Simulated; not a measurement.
This script for the Python package of the program (0.2.0) starts 3 runs on ZrRh, space group P4/mmm. What input does the engine get in each?

`drho_zrrh.py`:
```python
import dft as az
import numpy as np

VECTORS = np.array([
    [3.24624209, 0.0, 0.0],
    [0.0, 3.24624209, 0.0],
    [0.0, 0.0, 3.35126368],
])
SITES = [
    ("Zr", [0.0, 0.0, 0.5]),
    ("Rh", [0.5, 0.5, 0.0]),
]


def on_lattice(cell):
    crystal = az.Crystal(lattice=az.Lattice.of(cell))
    for symbol, position in SITES:
        crystal = crystal.atom(symbol, position)
    return crystal

def solve(crystal):
    return (
        crystal.calculation()
        .functional("pbesol")
        .occupations("fermi_dirac", width=0.15)
        .basis(460, grid_basis="typed")
        .kpoints(9, 9, 9)
        .density()
        .run(threads=1)
    )


whole = solve(on_lattice(VECTORS))
difference = whole.density().channels[0].density_e_per_ang3.copy()
binding = whole.report["free_energy_ev"]
for element in ["Zr", "Rh"]:
    part = az.Crystal(lattice=az.Lattice.of(VECTORS))
    for symbol, position in SITES:
        if symbol == element:
            part = part.atom(symbol, position)
    alone = solve(part)
    difference -= alone.density().channels[0].density_e_per_ang3
    binding -= alone.report["free_energy_ev"]
    print(f"{element} sublattice: {alone.report['n_electrons']:g} electrons, {alone.report['n_iterations']} iterations")

voxel = abs(np.linalg.det(VECTORS)) / difference.size
print(f"energy of the crystal less its unpolarised sublattices: {binding / len(SITES):.4f} eV/atom")
print(f"net charge of the difference {difference.sum() * voxel:.5f} e, charge rearranged {0.5 * np.abs(difference).sum() * voxel:.3f} e")
print(f"extremes {difference.min():.4f} and {difference.max():.4f} e/A^3")
for (symbol, position) in SITES:
    index = tuple(int(round(p * n)) % n for p, n in zip(position, difference.shape))
    print(f"  change of the pseudo-density at the grid point nearest {symbol}: {difference[index]:+.4f} e/A^3")
profile = difference.mean(axis=(0, 1))
print("planar mean along the third vector:", np.round(profile[:: max(len(profile) // 12, 1)], 4))
```

Run 1:
```yaml
crystal:
  lattice:
    - [3.24624209, 0.0, 0.0]
    - [0.0, 3.24624209, 0.0]
    - [0.0, 0.0, 3.35126368]
  atoms:
    - { symbol: Zr, position: [0.0, 0.0, 0.5] }
    - { symbol: Rh, position: [0.5, 0.5, 0.0] }
basis:
  ecutwfc: 460.0
  fft_grid_basis: typed
kpoints:
  mp_grid:
    grid: [9, 9, 9]
hamiltonian:
  xc: pbesol
scf:
  occupations:
    method: fermi_dirac
    width: 0.15
output:
  write_density: true
```

Run 2, against run 1:
```diff
-    - { symbol: Rh, position: [0.5, 0.5, 0.0] }
```

Run 3, against run 1:
```diff
-    - { symbol: Zr, position: [0.0, 0.0, 0.5] }
```

```console
$ python drho_zrrh.py
Zr sublattice: 12 electrons, 6 iterations
Rh sublattice: 17 electrons, 7 iterations
energy of the crystal less its unpolarised sublattices: -3.3936 eV/atom
net charge of the difference 0.00000 e, charge rearranged 0.511 e
extremes -0.1602 and 0.0566 e/A^3
  change of the pseudo-density at the grid point nearest Zr: -0.0436 e/A^3
  change of the pseudo-density at the grid point nearest Rh: -0.0990 e/A^3
planar mean along the third vector: [-0.0094 -0.0089  0.0062  0.0173  0.0143 -0.0087 -0.0306 -0.0087  0.0143
  0.0173  0.0062 -0.0089]
```

Notes:
- For a metal this k-point mesh is coarse: on a finer one energies can move by several to tens of meV an atom and pressures by half a GPa or more, differences at one mesh by less.
- Grid values close to the nuclei reflect the PAW or pseudopotential construction, not the all-electron fields.
- This cell is a computed structure, which may not be the phase found in nature.
- Charge moved counts every rearrangement, bonding and polarisation too, and is no transfer between atoms; the bare sublattices are artificial references. Values near the nuclei depend on the potentials.
- Run time: 4.6 s on 1 thread of Arm Neoverse V2 (shared host), peak memory 0.4 GiB.
